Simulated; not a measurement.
# What a change of settings does to a run on Ca3BiN

The cell is the one relaxed in the Materials Project (mp-31149), not relaxed further here; entries there can be hypothetical.

First run: DFT, PBEsol, all-electron PAW with datasets made for the crystal, scalar-relativistic.

Command: `dft run input.yaml --threads 2 --pin off --max-ram 6144MiB --backend cpu --events-out ev --progress --plain --runs-dir out` The run took 9.6 s on 2 threads of Intel(R) Xeon(R) 6975P-C (Granite Rapids) (shared host), peak memory 0.71 GiB.

```yaml
crystal:
  lattice:
    - [4.90035347, 0.0, 0.0]
    - [0.0, 4.90035347, 0.0]
    - [0.0, 0.0, 4.90035347]
  atoms:
    - { symbol: Ca, position: [0.5, 0.0, 0.5] }
    - { symbol: Ca, position: [0.0, 0.5, 0.5] }
    - { symbol: Ca, position: [0.5, 0.5, 0.0] }
    - { symbol: Bi, position: [0.0, 0.0, 0.0] }
    - { symbol: "N", position: [0.5, 0.5, 0.5] }
kpoints:
  mp_grid: { grid: [5, 5, 5] }
  band_path:
    path:
      - [0.0, 0.0, 0.0]
      - [0.0, 0.5, 0.0]
      - [0.5, 0.5, 0.0]
      - [0.0, 0.0, 0.0]
      - [0.5, 0.5, 0.5]
      - [0.0, 0.5, 0.0]
      - [0.5, 0.5, 0.5]
      - [0.5, 0.5, 0.0]
    npoints: 8
scf:
  occupations: { method: fermi_dirac, width: 0.01 }
hamiltonian:
  xc: pbesol
  pseudopotentials: { kind: all_electron, datasets: crystal }
output:
  forces: true
  stress: true
  eigenvalues: true
  efg: { contact_densities: true }
```

Result: converged; pressure -1.89 GPa; gap on the k mesh 0.37 eV (the mesh can miss the band edges); 11 SCF iterations.

Spin–orbit coupling is left out, though it moves levels of the heavy atoms by tenths of an eV or more.

A second input differs as follows:

```diff
@@ -25,4 +25,6 @@
 scf:
   occupations: { method: fermi_dirac, width: 0.01 }
+  convergence: { dr2_threshold: 1.0e-14 }
+  max_iter: 60
 hamiltonian:
   xc: pbesol
```

**Question.** Does the change harm the result?

**Answer.** Not here: the run converged; energy at zero smearing 0.0 meV/atom from the first run; pressure -1.89 GPa; gap on the k mesh 0.37 eV (the mesh can miss the band edges); 21 SCF iterations, so the odd setting did no harm in this case.
